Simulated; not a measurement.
A run of the program is set up as follows.

input.yaml

```yaml
crystal:
  lattice:
    - [3.7945547274, 0.0, 0.0]
    - [-1.8972773637, 3.28618079, 0.0]
    - [0.0, 0.0, 6.781744]
  atoms:
    - { symbol: Mn, position: [0.6666666667, 0.3333333333, 0.38335], spin: 4.0 }
    - { symbol: Mn, position: [0.3333333333, 0.6666666667, 0.61665], spin: 4.0 }
    - { symbol: Ca, position: [0.0, 0.0, 0.0] }
    - { symbol: P, position: [0.3333333333, 0.6666666667, 0.281995] }
    - { symbol: P, position: [0.6666666667, 0.3333333333, 0.718005] }
hamiltonian:
  xc: blyp
  pseudopotentials: { kind: paw }
magnetization:
  spin_polarized: true
kpoints:
  mp_grid: { grid: [8, 8, 4] }
  band_path:
    path:
      - [[0.0, 0.0, 0.0], [0.5, 0.0, 0.0], [0.3333333333, 0.3333333333, 0.0], [0.0, 0.0, 0.0], [0.0, 0.0, 0.5], [0.5, 0.0, 0.5], [0.3333333333, 0.3333333333, 0.5], [0.0, 0.0, 0.5]]
      - [[0.5, 0.0, 0.5], [0.5, 0.0, 0.0]]
      - [[0.3333333333, 0.3333333333, 0.0], [0.3333333333, 0.3333333333, 0.5]]
    npoints: 14
scf:
  occupations: { method: fermi_dirac, width: 0.05 }
  n_extra_bands: 12
output:
  forces: true
  stress: true
  eigenvalues: true
  fatbands: true
  write_density: true
  write_potential: true
  elf: true
  volumetric_format: npy
```

Potentials or basis: built-in PAW.

Run with:

```bash
$ dft run input.yaml --threads 2 --pin off --max-ram 5632MiB --backend cpu --events-out ev --progress --plain --runs-dir out
```

(1) What does it give for the absolute moment?

(2) Estimate the net moment.

(3) What does it give for the pressure?

Answers

(1) 4.26 μB per cell.

(2) 3.79 μB per cell.

(3) 4.2 GPa.

Caveat: only a ferromagnetic start was run, and an antiferromagnetic order may lie lower in energy; the PAW data sets come from PBE, with cores solved anew for the run's functional, which leaves a small shift of forces and pressure.

**What was measured.**

“First-order transitions at the Neel temperatures of trigonal SrMn2P2 and CaMn2P2 single crystals containing corrugated-honeycomb Mn sublattices”, 2021, arxiv:2105.02394 reports, for a bulk crystal of CaMn2P2: band gap 0.088 ± 0.001 eV (from transport).

A measured gap of CaMn2P2 is 0.088 eV (from transport; “First-order transitions at the Neel temperatures of trigonal SrMn2P2 and CaMn2P2 single crystals containing corrugated-honeycomb Mn sublattices”, 2021, arxiv:2105.02394); the calculated 0.00 eV misses it by -0.09 eV. The value is that of BLYP on a finite k mesh, which can miss the band edges, without temperature or zero-point motion. Semilocal functionals fall short of measured gaps as a rule. The run's magnetic order (collinear spin, ferromagnetic start) needn't be the measured crystal's. The cell is a database's relaxed one, not the measured one, which moves gaps too.

Time and hardware: the BLYP band structure behind this (5 atoms in its input) took 49 s (wall time) on 2 threads of Intel Xeon at 2.5 GHz (Skylake/Cascade Lake), with a peak memory of 0.64 GiB. The host was shared, and the program was a development build.
